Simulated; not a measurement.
A 14-atom cell of Cd2SiO4 (Fddd) from a materials database, relaxed with r2SCAN. The symmetry is Fddd (No. 70, orthorhombic); conventional cell a = 6.013 Å, b = 9.815 Å, c = 11.870 Å, 12.51 Å³ an atom. Around Cd lie 6 O at 2.20–2.44 Å; around Si lie 4 O at 1.64 Å; around O lie 1 Si at 1.64 Å and 3 Cd at 2.20–2.44 Å.

```
Cd Si O
1.0
     0.00000    4.90731    5.93516
     3.00673    0.00000    5.93516
     3.00673    4.90731    0.00000
Cd Si O
4 2 8
Cartesian
  4.5101 5.5517 8.9027
  4.5101 9.1702 8.9027
  3.0067 6.7165 5.9352
  3.0067 3.0981 5.9352
  1.5034 2.4537 2.9676
  0.0000 0.0000 0.0000
  2.4389 3.4754 3.8435
  2.4389 6.3392 8.0268
  3.5746 3.4754 8.0268
  3.5746 6.3392 3.8435
  5.0779 8.7929 10.9944
  5.0779 5.9291 6.8111
  3.9423 5.9291 10.9944
  3.9423 8.7929 6.8111
```

The questions ask for values computed with a plane-wave code on this geometry. No magnetic order and no zero-point or thermal motion.

Given (6×6×6 mesh): r2SCAN gives an indirect gap of 2.18 eV, from Z–Γ (0.33 of the way from Z) to Γ; the least direct gap is 2.29 eV at Γ.

Question: Estimate the gap with PBE+SOC on 6×6×6.

Answer: PBE+SOC gives an indirect gap of 1.66 eV, from Z–Γ (0.33 of the way from Z) to Γ; the least direct gap is 1.76 eV at Γ. Spin-orbit coupling itself accounts for 0.00 eV. The gap differs by -0.52 eV from r2SCAN's.

Question: How does the gap change from r2SCAN to PBE0 (4×4×4)?

Answer: The PBE0 gap is indirect, 3.93 eV (Z–Γ (0.33 of the way from Z) to Γ), below the direct gap of 4.04 eV at Γ. The gap differs by +1.75 eV from r2SCAN's.

Question: Order these levels by the gap that they give, smallest first.
A. HSE06
B. PBE0
C. r2SCAN
D. PBE

Answer: D (1.66 eV), C (2.18 eV), A (3.21 eV), B (3.93 eV).

Only the levels marked +SOC include spin-orbit coupling.

Where an edge lies off the special points, it is a point of the mesh or the k point where a search put PBE's edge or least direct gap, reused for the other functionals, whose own edges may lie a little apart.

The meshes of the hybrids are coarse, so their gaps aren't converged to the digits shown.

Run times: 7 timed runs behind this (inputs of 14 atoms) needed 9.9 s to 4.3 min of wall time each (median 35 s), on one NVIDIA H100 GPU, with 2 threads of AMD EPYC 7R13 (Zen 3). Of these: PBE band structure, 9.9 s; r2SCAN single point, 20 s; r2SCAN relaxation, 35 s; PBE relaxation, 83 s; HSE06 single point, 2.1 min; PBE0 single point, 4.3 min. Each time covers all that its run computed. The hosts were shared, and the program was a development build.
